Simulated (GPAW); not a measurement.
Crystal: PbO (Litharge).

```
Pb O
1.0
     3.99000    0.00000    0.00000
     0.00000    3.99000    0.00000
     0.00000    0.00000    5.01000
Pb O
2 2
Direct
  0.50000 0.00000 0.76000
  0.00000 0.50000 0.24000
  0.50000 0.50000 0.00000
  0.00000 0.00000 0.00000
```

Base run:

| Quantity | Value |
| --- | --- |
| Program | GPAW 26.7.0 |
| Functional | PBE |
| Potentials or basis | GPAW PAW data sets (gpaw-data 1.2.1) |
| Cutoff | 650 eV |
| Basis | pw |
| k mesh | 5 × 5 × 4 |
| Occupations | fermi-dirac, width 0.05 eV |
| Spin | no spin polarisation |

Its results: band gap on the k mesh 1.59 eV, indirect (least direct gap 2.39 eV); pressure 1.2 GPa; largest force 0.079 eV/Å.

**Question.** The run is repeated on the same cell with these changes: cutoff from 650 eV to 600 eV; k mesh from 5 × 5 × 4 to 6 × 6 × 5. What comes out?

**Answer.** Band gap on the k mesh 1.13 eV, indirect (least direct gap 2.14 eV); pressure 0.0 GPa; largest force 0.081 eV/Å.

Caveats: the cutoff is short for stress and forces, so pressures can be off by a GPa or more; spin-orbit coupling is left out, which as a rule narrows the gap of such compounds by several tenths of an eV; an odd mesh through Γ misses points on the zone boundary, where band edges often lie.

Cost: of two timed runs behind this (PBE single point; inputs of 4 atoms), the shorter needed 51 s of wall time and the longer 85 s, on one thread of Arm Neoverse V2 or Intel Xeon at 2.5 GHz (Skylake/Cascade Lake). The hosts were shared, so the times are rough.
